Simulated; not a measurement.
# EuMn2As2

Method: PBE+U (U_eff = 6 eV on Eu 4f), scalar-relativistic; collinear spin; PAW, 420 eV, 8×8×4 k-mesh, Gaussian smearing of 0.05 eV. The datasets are the program's generated set soft_2.

```cif
data_structure
_symmetry_space_group_name_H-M 'P 1'
_symmetry_Int_Tables_number 1
_cell_length_a 4.2032
_cell_length_b 4.2032
_cell_length_c 7.1647
_cell_angle_alpha 90.000
_cell_angle_beta 90.000
_cell_angle_gamma 120.000
_cell_volume 109.62
loop_
_atom_site_label
_atom_site_type_symbol
_atom_site_fract_x
_atom_site_fract_y
_atom_site_fract_z
_atom_site_occupancy
Eu1 Eu 0.00000 0.00000 0.99925 1
Mn1 Mn 0.33333 0.66667 0.61296 1
Mn2 Mn 0.66667 0.33333 0.38787 1
As1 As 0.33333 0.66667 0.27239 1
As2 As 0.66667 0.33333 0.72753 1
```

The chain of runs began from a cell as deposited in COD, expanded in volume.

Magnetic state: ferrimagnetic, site spin moments Eu 6.89; Mn -3.53, 3.50 μB.

The cell above was scaled in volume, and shape and atoms were relaxed at each volume within its symmetry. Energies are counted from the cell above.

| V (Å³/atom) | ΔE (meV/atom) | P (GPa) | largest moment (μB) |
| --- | --- | --- | --- |
| 20.72 | 11.8 | 3.2 | 6.87 |
| 21.05 | 6.1 | 2.3 | 6.87 |
| 21.49 | 1.5 | 1.1 | 6.88 |
| 21.92 | 0.0 | 0.0 | 6.89 |
| 22.36 | 1.3 | -1.0 | 6.90 |
| 22.80 | 5.2 | -1.9 | 6.91 |
| 23.46 | 15.4 | -3.1 | 6.92 |
| 24.12 | ? | ? | ? |

(1) Fill in the withheld row.

(2) What do the points give for the equilibrium volume, the bulk modulus and its pressure derivative (third-order Birch–Murnaghan)?

Answers:

(1) ΔE (meV/atom): 30.1, P (GPa): -4.1, largest moment (μB): 6.92.

(2) V0 = 21.93 Å³/atom, B0 = 52 GPa, B0′ = 3.8.

B0·V0 = 51.5 GPa × 21.93 Å³ = 7.05 eV/atom sets the scale: near the minimum ΔE ≈ ½ B0 V0 x², with x = V/V0 − 1, and a pressure of 0.5 GPa squeezes the volume by about 1 %. At the ends of the curve: x = −5.5 % predicts 10.7 meV/atom and the run gives 11.8; x = +10.0 % predicts 35.1 meV/atom and the run gives 30.1. The lopsidedness is anharmonic: atoms resist being pushed together more than being pulled apart.

Open d and f shells can converge to several self-consistent states; this is the one that the run reached. These numbers lack spin–orbit coupling. Site moments are of spin, integrated over atomic spheres.

Run times: 8 of the runs behind this (inputs of 5 atoms) took 48 s to 1.7 min of wall time each (median 70 s), on 4 threads of Arm Neoverse V2. Launch command: `dft run input.yaml --threads 4 --pin off --max-ram 7168MiB --backend cpu --events-out ev --progress --plain --runs-dir out`. The hosts were shared, so the times are rough. The program was a development build.
